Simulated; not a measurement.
**ZrO2: the effect of functional**

Crystal: ZrO2.

```
CELL_PARAMETERS angstrom
0.00000 2.54507 2.54507
2.54507 0.00000 2.54507
2.54507 2.54507 0.00000
ATOMIC_POSITIONS crystal
Zr 0.00000 0.00000 0.00000
O 0.75000 0.75000 0.75000
O 0.25000 0.25000 0.25000
```

Measurements of this composition are mostly on another form, of space group No. 14.

Alike in all runs:

```yaml
Program: an electronic-structure code
Task: band structure
Potentials_or_basis: all-electron LAPW, scalar-relativistic
Basis_error_allowed: 0.002 eV/atom
k_mesh: 9 × 9 × 9
Occupations: fermi-dirac, width 0.05 eV
Spin: no spin polarisation
```

```tsv
functional	cutoff	gap on the mesh (eV)	pressure (GPa)
PBE	290 eV (chosen from the basis error)	3.41	3.7
LDA	289 eV (chosen from the basis error)	3.30	-9.4
PBEsol	290 eV (chosen from the basis error)	3.34	-3.8
r2SCAN	290 eV (chosen from the basis error)	?	?
```

Question: What does the run with functional r2SCAN give?

Answer: gap on the mesh 3.93 eV; pressure -0.2 GPa.

A k mesh can miss the band edges.

Wall time of the runs with 3 atoms in the input: PBEsol band structure, 8.6 s; LDA band structure, 8.7 s; PBE band structure, 9.3 s; r2SCAN band structure, 10 s. They ran on 2 threads of Arm Neoverse V2. Each time covers all that its run computed. The hosts were shared, so the times are rough. The program was a development build.
